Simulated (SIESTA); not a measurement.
ZrO2:

```
CELL_PARAMETERS angstrom
4.86771 0.00000 0.00000
0.00000 4.86771 0.00000
0.00000 0.00000 3.25880
ATOMIC_POSITIONS crystal
Zr 0.50000 0.50000 0.50000
Zr 0.00000 0.00000 0.00000
O 0.30560 0.69440 0.00000
O 0.80560 0.80560 0.50000
O 0.19440 0.19440 0.50000
O 0.69440 0.30560 0.00000
```

Measurements of this composition are mostly on another form, of space group No. 14.

Base run:

* Program: SIESTA 5.4.2
* Functional: PBEsol
* Potentials or basis: PseudoDojo 0.4 standard (PBEsol files)
* Basis: DZP (energy shift 0.003 Ry; two zetas on semicore shells)
* Grid cutoff: 800 Ry
* Energy shift: 0.003 Ry
* k mesh: 6 × 6 × 8
* Occupations: fermi-dirac, width 0.05 eV
* Spin: no spin polarisation

Its results: band gap on the k mesh 3.32 eV, indirect (least direct gap 3.34 eV); pressure 2.6 GPa.

Problem. The run is repeated on the same cell with these changes: functional from PBEsol to LDA; potentials or basis from PseudoDojo 0.4 standard (PBEsol files) to PseudoDojo 0.4 standard (LDA files). What comes out?

Solution. Band gap on the k mesh 3.29 eV, indirect (least direct gap 3.30 eV); pressure -1.7 GPa.

Caveats: the basis of atomic orbitals isn't converged, which shifts pressures, moduli and gaps.

Wall-clock times with 6 atoms in the input: LDA band structure, 7.2 min; PBEsol band structure, 7.4 min. They ran on one thread of Intel Xeon at 2.5 GHz (Skylake/Cascade Lake). Launch command: `siesta ZrO2.fdf > ZrO2.out 2>&1`. The times give a sense of scale, and aren't a controlled comparison. The hosts were shared with other jobs.
